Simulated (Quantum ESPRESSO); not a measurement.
CuPd:

```
Pd Cu
1.0
     1.35458    0.78207    4.21895
    -1.35458    0.78207    4.21895
     0.00000   -1.56413    4.21895
Pd Cu
1 1
Direct
  0.50000 0.50000 0.50000
  0.00000 0.00000 0.00000
```

The cell comes from a database or a generator and needn't be the stable form of this composition.

```yaml
Program: Quantum ESPRESSO 7.5
Task: relaxation of cell and atoms
Functional: PBEsol
Dispersion: D3(BJ)
Potentials_or_basis: GBRV 1.5 PBEsol
Cutoff: 762 eV
Density_cutoff: 6095 eV
k_mesh: 8 × 8 × 8
Occupations: fermi-dirac, width 0.05 eV
Spin: no spin polarisation
```

At the start: pressure -8.0 GPa; volume 13.41 Å³/atom.

Task: How do energy, volume and symmetry change on relaxing?

Result: Over 6 steps the energy falls by 14.5 meV/atom and the volume is 12.83 Å³/atom (-4.3 %); space group R-3m (No. 166, to 0.05 Å).

The path:
```tsv
step	energy change (eV)	largest force (eV/Å)	pressure (GPa)	volume (Å³)
1	0.0000	0.0000	-8.00	26.82
2	-0.0158	0.0000	-5.60	26.43
3	-0.0288	0.0000	0.39	25.60
4	-0.0289	0.0000	0.00	25.65
5	-0.0290	0.0000	-0.07	25.66
6	-0.0291	0.0000	-0.12	25.66
```

Final structure:
```cif
data_structure
_symmetry_space_group_name_H-M 'P 1'
_symmetry_Int_Tables_number 1
_cell_length_a 4.4464
_cell_length_b 4.4464
_cell_length_c 4.4464
_cell_angle_alpha 34.881
_cell_angle_beta 34.881
_cell_angle_gamma 34.881
_cell_volume 25.66
loop_
_atom_site_label
_atom_site_type_symbol
_atom_site_fract_x
_atom_site_fract_y
_atom_site_fract_z
_atom_site_occupancy
Pd1 Pd 0.50000 0.50000 0.50000 1
Cu1 Cu 0.00000 0.00000 0.00000 1
```

Caveat: the k mesh is coarse; pairwise dispersion overbinds metals, which lowers pressure and volume.

The PBEsol+D3(BJ) cell relaxation behind this (2 atoms in its input) took 2.2 min of wall time on 2 MPI ranks of AMD EPYC 9R45 (Zen 5). The host was shared, so the time is rough.
